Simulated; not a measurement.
The system is Te2Au.

```
CELL_PARAMETERS angstrom
3.59735 -2.20730 0.00000
3.59735 2.20730 0.00000
-0.00336 0.00000 5.07030
ATOMIC_POSITIONS crystal
Au 0.00000 0.00000 0.00000
Te 0.31065 0.31065 0.71167
Te 0.68935 0.68935 0.28833
```

* Program: an electronic-structure code
* Task: relaxation of cell and atoms
* Functional: PBEsol
* Potentials or basis: built-in PAW
* Cutoff: 420 eV (not typed: the program's choice for these potentials)
* k mesh: 7 × 7 × 5
* Occupations: fermi-dirac, width 0.05 eV
* Spin: no spin polarisation

At the start: volume 26.84 Å³/atom.

Question: Where does the relaxation end?

Answer: It ends after 8 steps and the volume is 25.37 Å³/atom (-5.5 %); space group C2/m (No. 12, to 0.05 Å).

Step by step:
```
step  energy change (eV)  largest force (eV/Å)  volume (Å³)
   1              0.0000                0.1312        80.52
   2             -0.0425                0.4001        74.35
   3             -0.0884                0.1876        76.17
   4             -0.0988                0.0123        76.00
   5             -0.1012                0.0272        76.24
   6             -0.1015                0.0597        75.99
   7             -0.1019                0.0045        76.12
   8             -0.1010                0.0041        76.12
```

Final structure:
```
Au Te
1.0
     3.59667   -2.07229    0.01423
     3.59667    2.07229    0.01423
     0.01670    0.00000    5.10626
Au Te
1 2
Direct
  0.00000 0.00000 0.00000
  0.32605 0.32605 0.71025
  0.67395 0.67395 0.28975
```

Caveat: the plane-wave basis is chosen anew once the cell has moved, so the energies of steps on either side of that aren't comparable; the PAW data sets come from PBE, with cores solved anew for the run's functional, which leaves a small shift of forces and pressure.

The PBEsol cell relaxation behind this (3 atoms in its input) took 36 s on 2 threads of Arm Neoverse V1, with a peak memory of 0.45 GiB. Launch command: `dft run input.yaml --threads 2 --pin off --max-ram 5632MiB --backend cpu --events-out ev --progress --plain --runs-dir out`. The host was shared, so the time is rough. The program was a development build.
